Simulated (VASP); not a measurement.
# CsBr: convergence, band structure

CsBr, Pm-3m (no. 221), 2 atoms in the cell. R2SCAN; PAW potentials Cs_sv, Br (PBE set). VASP 6.6.1.

Wanted: band energies at the path's corners within 0.006 eV; smallest gap over path and mesh within 0.003 eV.

What the run is for: bands; Route: KPOINTS_OPT.

Band energies at the path's corners: the two highest filled and two next bands alone, counted from the valence top.

POSCAR:
```
CsBr
1.0
    4.3256222200      0.0000000000      0.0000000000
    0.0000000000      4.3256222200      0.0000000000
    0.0000000000      0.0000000000      4.3256222200
Cs Br
1 1
Direct
    0.0000000000      0.0000000000      0.0000000000
    0.5000000000      0.5000000000      0.5000000000
```

The series start from Plane-wave cutoff (eV): 250; k-point mesh: 4 × 4 × 4; Electronic threshold (eV): 1e-6; Precision mode (PREC): Accurate; Bands in all (NBANDS): 20; Aspherical gradient terms in the spheres (LASPH): yes. Each series keeps the choices made before it, and each single choice may use up half of a tolerance.

## Plane-wave cutoff (eV)

| Plane-wave cutoff (eV) | Band energies at the path's corners, largest deviation (eV) | Smallest gap over path and mesh (eV) | Time (s) |
|---|---|---|---|
| 180 | 0.0371 | 5.1289 | 38 |
| 220 | 0.0070 | 5.1591 | 53 |
| 250 | 0.0024 | 5.1643 | 55 |
| 290 | 0.0029 | 5.1612 | 51 |
| 350 | 0.0021 | 5.1619 | 81 |
| 440 | 0.0015 | 5.1631 | 100 |
| 500 (reference) | 0.0000 | 5.1661 | 108 |

Chosen: 500; the next looser run is off by more than half of the tolerance, so convergence isn't shown beyond this value.

## k-point mesh

| k-point mesh | Band energies at the path's corners, largest deviation (eV) | Smallest gap over path and mesh (eV) | Time (s) |
|---|---|---|---|
| 2 × 2 × 2 | 0.0846 | 5.1105 | 90 |
| 3 × 3 × 3 | 0.0092 | 5.1598 | 86 |
| 4 × 4 × 4 | 0.0025 | 5.1661 | 108 |
| 5 × 5 × 5 | 0.0002 | 5.1657 | 118 |
| 7 × 7 × 7 (reference) | 0.0000 | 5.1658 | 129 |

Chosen: 4 × 4 × 4, the loosest value from which every tighter one stays within half of the tolerance.

## Electronic threshold (eV)

| Electronic threshold (eV) | Band energies at the path's corners, largest deviation (eV) | Smallest gap over path and mesh (eV) | Time (s) |
|---|---|---|---|
| 0.001 | 0.0296 | 5.1421 | 49 |
| 0.0001 | 0.0032 | 5.1628 | 57 |
| 1e-5 | 0.0014 | 5.1636 | 64 |
| 1e-6 | 0.0002 | 5.1661 | 70 |
| 1e-7 (reference) | 0.0000 | 5.1662 | 77 |

Chosen: 1e-6.

## Precision mode (PREC)

| Precision mode (PREC) | Band energies at the path's corners, largest deviation (eV) | Smallest gap over path and mesh (eV) | Time (s) |
|---|---|---|---|
| SingleN | 0.0029 | 5.1656 | 38 |
| Normal | 0.0010 | 5.1651 | 40 |
| Accurate (reference) | 0.0000 | 5.1661 | 70 |

Chosen: SingleN.

## Bands in all (NBANDS)

| Bands in all (NBANDS) | Band energies at the path's corners, largest deviation (eV) | Smallest gap over path and mesh (eV) | Time (s) |
|---|---|---|---|
| 10 | 0.0013 | 5.1656 | 23 |
| 11 | 0.0002 | 5.1656 | 25 |
| 12 | 0.0001 | 5.1656 | 27 |
| 14 | 0.0016 | 5.1629 | 26 |
| 20 | 0.0001 | 5.1656 | 38 |
| 30 (reference) | 0.0000 | 5.1656 | 52 |

Chosen: 20.

All of these runs have EDIFF = 1e-6, as chosen above, so part of the differences may be unfinished self-consistency or another electronic state.

## Aspherical gradient terms in the spheres (LASPH)

| Aspherical gradient terms in the spheres (LASPH) | Band energies at the path's corners, largest deviation (eV) | Smallest gap over path and mesh (eV) | Time (s) |
|---|---|---|---|
| yes | 0.0000 | 5.1656 | 38 |
| no | 0.0000 | 5.1656 | 31 |

Chosen: yes; no other choice that stays within half of the tolerance saves 30 % of the time.

## All choices together

| Input | Band energies at the path's corners, largest deviation (eV) | Smallest gap over path and mesh (eV) | Time (s) |
|---|---|---|---|
| the program's defaults (naive) | 0.0129 | 5.1553 | 11 |
| chosen settings | 0.0034 | 5.1656 | 38 |
| reference settings throughout | 0.0000 | 5.1670 | 389 |

The chosen settings stay within the tolerance of the reference run, but the reference itself isn't shown to be converged in: Plane-wave cutoff (eV).

## The input

INCAR:
```
METAGGA = R2SCAN
ISMEAR = 0
SIGMA = 0.03
LWAVE = F
LCHARG = F
NBANDS = 20
PREC = SingleN
LASPH = T
LREAL = F
ALGO = Normal
EDIFF = 1E-6
NELM = 120
GGA_COMPAT = F
ENCUT = 500
EFERMI = MIDGAP
LMIXTAU = T
```

KPOINTS:
```
Automatic mesh
0
Gamma
  4 4 4
  0 0 0
```

KPOINTS_OPT:
```
path GXMGRX,MR
5
line-mode
reciprocal
 0.0000000000  0.0000000000  0.0000000000  G
 0.0000000000  0.5000000000  0.0000000000  X

 0.0000000000  0.5000000000  0.0000000000  X
 0.5000000000  0.5000000000  0.0000000000  M

 0.5000000000  0.5000000000  0.0000000000  M
 0.0000000000  0.0000000000  0.0000000000  G

 0.0000000000  0.0000000000  0.0000000000  G
 0.5000000000  0.5000000000  0.5000000000  R

 0.5000000000  0.5000000000  0.5000000000  R
 0.0000000000  0.5000000000  0.0000000000  X

 0.5000000000  0.5000000000  0.0000000000  M
 0.5000000000  0.5000000000  0.5000000000  R
```

Commands:
```
cat potpaw_PBE.64/Cs_sv/POTCAR potpaw_PBE.64/Br/POTCAR > POTCAR
mpirun -np 1 vasp_std > vasp.out
```

Limits: r2SCAN gaps are mostly well below measured ones; spin-orbit coupling is off, though it shifts bands of the heavy elements by a tenth of an eV or more; 5 points a segment give these numbers, but are too few to draw the bands.

The chosen input took VASP 6.6.1 38 s on 1 core (AMD EPYC 9R45 (Zen 5)), a shared host.

## An input that fails: mixing far too strong

VASP's message: ERROR FEXCP: supplied Exchange-correletion table is too small, maximal index : 4674.

Changes against the starting input:
```
- NELM = 120
+ NELM = 64
+ IMIX = 1
+ AMIX = 2.5
+ BMIX = 0.0001
```
